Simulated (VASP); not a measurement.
TaS2, 6 atoms in the cell. It takes space group P6_3/mmc (No. 194, hexagonal). The conventional cell has a = 3.314 Å, b = 3.314 Å, c = 12.097 Å, α = 90.00°, β = 90.00°, γ = 120.00°. Ta (site symmetry -6m2) is surrounded by 6 S at 2.47 Å. Around S (site symmetry 3m) lie 3 Ta at 2.47 Å. 

- Program: VASP 6.6.1
- Task: relaxation of cell and atoms
- Functional: PBE
- Dispersion: D3(BJ)
- Potentials or basis: VASP PAW PBE potentials, release 64 (Ta_pv, S)
- Cutoff: 600 eV
- k mesh: 9 × 9 × 3
- Occupations: gaussian, width 0.03 eV
- Spin: no spin polarisation
- Further INCAR settings: ALGO = Normal; EDIFF = 1e-06; IBRION = 2; EDIFFG = -0.01; NSW = 90; ISIF = 3

Potentials or basis: VASP PAW PBE potentials, release 64 (Ta_pv, S).

Run with:

```console
$ cat potpaw_PBE.64/Ta_pv/POTCAR potpaw_PBE.64/S/POTCAR > POTCAR
$ mpirun -np 2 vasp_std > vasp.out
```

Hardware: 2 MPI ranks on Intel(R) Xeon(R) 6975P-C (Granite Rapids), on a shared host.

Task: Estimate the wall time of this run.

Result: Run time: 110 s on 2 MPI ranks on Intel(R) Xeon(R) 6975P-C (Granite Rapids), on a shared host, peak memory 0.31 GiB a rank. Counts: scf iterations 64, k points 24, ion steps 8.
